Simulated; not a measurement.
Input and command of a plane-wave DFT calculation:

```yaml
crystal:
  lattice:
    - [0.0, 3.562273487, 3.562273487]
    - [3.562273487, 0.0, 3.562273487]
    - [3.6201378279, 3.6201378279, -0.0578643409]
  atoms:
    - { symbol: Hf, position: [0.5, 0.5, 0.5] }
    - { symbol: Hf, position: [0.75, 0.75, 0.75] }
    - { symbol: Zn, position: [0.125, 0.125, 0.125] }
    - { symbol: Zn, position: [0.625, 0.125, 0.125] }
    - { symbol: Zn, position: [0.125, 0.125, 0.625] }
    - { symbol: Zn, position: [0.125, 0.625, 0.125] }
basis:
  ecutwfc: 420
kpoints:
  mp_grid: { grid: [8, 8, 8] }
hamiltonian:
  xc: pbesol
scf:
  occupations: { method: gaussian, width: 0.1 }
output:
  forces: true
  stress: true
  eigenvalues: true
  write_density: true
  write_potential: true
  elf: true
  volumetric_format: npy
relax:
  adjacent_minimum: "off"
  f_tol: 0.008
  max_steps: 40
  cell: { stress_tol: 0.015, fix: [a, b, gamma] }
```

```bash
dft run input.yaml --threads 1 --pin off --max-ram 2560MiB --backend cpu --events-out ev --progress --plain --runs-dir out
```

Processor: Intel(R) Xeon(R) Platinum 8488C (Sapphire Rapids), 1 thread, on a host shared with other jobs.

How long does it run, and how much memory does it take?

About 2.1 min on 1 thread of Intel(R) Xeon(R) Platinum 8488C (Sapphire Rapids) (shared host), peak memory 0.65 GiB. It solves 60 bands at 65 k points (the mesh reduced by symmetry) with about 1827 plane waves (on the last cell), in 35 SCF iterations over 5 ionic steps.
